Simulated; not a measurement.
## SCF settings study, V$_{2}$O$_{3}$

V$_{2}$O$_{3}$ is taken as a measured crystal structure (space group R-3c), 10 atoms in the cell. Sizeable forces remain on the atoms, so the positions aren't those of the computed minimum. Source: COD entry 9014898; it may be a high-temperature, high-pressure or metastable form.

```
CELL_PARAMETERS angstrom
2.45995 1.42025 4.65957
-2.45995 1.42025 4.65957
0.00000 -2.84051 4.65957
ATOMIC_POSITIONS crystal
V 0.84470 0.84470 0.84470
V 0.65530 0.65530 0.65530
V 0.15530 0.15530 0.15530
V 0.34470 0.34470 0.34470
O 0.06350 0.43650 0.75000
O 0.75000 0.06350 0.43650
O 0.43650 0.75000 0.06350
O 0.93650 0.56350 0.25000
O 0.25000 0.93650 0.56350
O 0.56350 0.25000 0.93650
```

Atoms are numbered from 1 in the order listed.

The calculation used an electronic-structure code, DFT, PBE, PAW, plane waves, scalar-relativistic.

| Setting | Value |
| --- | --- |
| Plane-wave cutoff | 420 eV |
| k-point mesh | 4×4×4 (Γ-centred) |
| Occupations | Fermi–Dirac smearing, 0.1 eV |
| Valence electrons | 88 |
| Spin | collinear, starting moments V1 2.00, V2 2.00, V3 2.00, V4 2.00 μB |

The total moment includes the space between the atomic spheres.

The starting density is a sum of atomic densities. β is the mixing step of the charge; the magnetisation has a step of its own, which the program sets unless it is named.

A semilocal functional without U tends to delocalise d and f electrons, and can give a metal where the real compound is an insulator. Only one magnetic start was run, with no search, so the state need not be the lowest.

The run was started with:
```sh
dft run input.yaml --threads 2 --pin off --max-ram 5120MiB --backend cpu --events-out ev --progress --plain --runs-dir out
```

Machine: 2 threads of Intel(R) Xeon(R) Platinum 8488C (Sapphire Rapids), with other jobs on the host.

One run per row. The search for lower states is off throughout, and rows that name a mixer don't switch to direct minimisation unless they say so. “A, then B” is a new run with the settings A changed by B. Counts include iterations that the program adds to test a close or to solve more bands, and some failed runs stop two short of their limit.

| settings | iteration limit | outcome | wall time (s) | result against the default run |
| --- | --- | --- | --- | --- |
| default SCF settings | default | converged in 16 iterations | 11 | reference |
| Broyden, β 0.9, history 8, no preconditioner | 50 | converged in 13 iterations | 9.4 | the same free energy |
| Methfessel–Paxton smearing, width 0.8 eV | 50 | converged in 15 iterations | 13 | free energy shifted by +10.4 meV/atom, zero-width estimate shifted by +4.4 meV/atom, so these numbers say nothing of the material, forces change by up to 0.166 eV/Å, pressure 4.6 GPa against 2.5, moments V1 1.14, V2 1.14, V3 1.14, V4 1.14 μB against V1 0.93, V2 0.93, V3 0.93, V4 0.93 |
| Broyden, β 0.1, history 2, no preconditioner | 50 | converged in 40 iterations | 28 | the same free energy |
| one k-point (Gamma), no switch to direct minimisation | 50 | converged in 22 iterations | 3.5 | free energy shifted by +59.5 meV/atom, forces change by up to 0.976 eV/Å, pressure 5.9 GPa against 2.5, moments V1 1.19, V2 1.19, V3 1.19, V4 1.19 μB against V1 0.93, V2 0.93, V3 0.93, V4 0.93 |
| k-point mesh 2x2x2 | 50 | converged in 18 iterations | 6.7 | free energy shifted by +5.4 meV/atom, forces change by up to 0.102 eV/Å, pressure 2.6 GPa against 2.5 |
| cutoff 30 eV | 50 | input refused | 0.11 | inconsistent input (basis.ecutwfc, kpoints): the smallest per-k basis holds n_pw = 34 plane waves (k-point 3, counted from 0 among those solved) but the deck needs at least 48 band(s) per channel, [...] |
| density-residual threshold 1e-4 eV | default | converged in 15 iterations | 13 | the same free energy, the program's other tests kept it going past the loose threshold |
| 1 band beyond the filled ones | 50 | input refused | 0.1 | inconsistent input (scf.n_extra_bands): n_bands = 45 cannot host the net starting moment ∣Σ_I m_I∣ = 8.0000 μB: [...] |
| 1 band beyond the filled ones, then 12 bands beyond the filled ones | 50 | converged in 16 iterations | 12 | the same free energy |
| iteration limit 5 | 5 | not converged after 5 iterations | 3.9 | cut off early |
| iteration limit 5, then iteration limit raised to 200 | 200 | converged in 16 iterations | 11 | the same free energy |
| Broyden, β 0.5, preconditioner Kerker scaled by the density of states | 50 | converged in 22 iterations | 16 | the same free energy |

With the default settings (MSR1 mixing, preconditioner Kerker) the run converges, ferromagnetic, site moments V1 0.93, V2 0.93, V3 0.93, V4 0.93 μB, total 4.91 μB per cell, no gap on the k-mesh. At the default threshold and band count the same state takes 13 iterations at best (“Broyden, β 0.9, history 8, no preconditioner”) and 40 at worst (“Broyden, β 0.1, history 2, no preconditioner”). 3 of 13 runs gave no result.
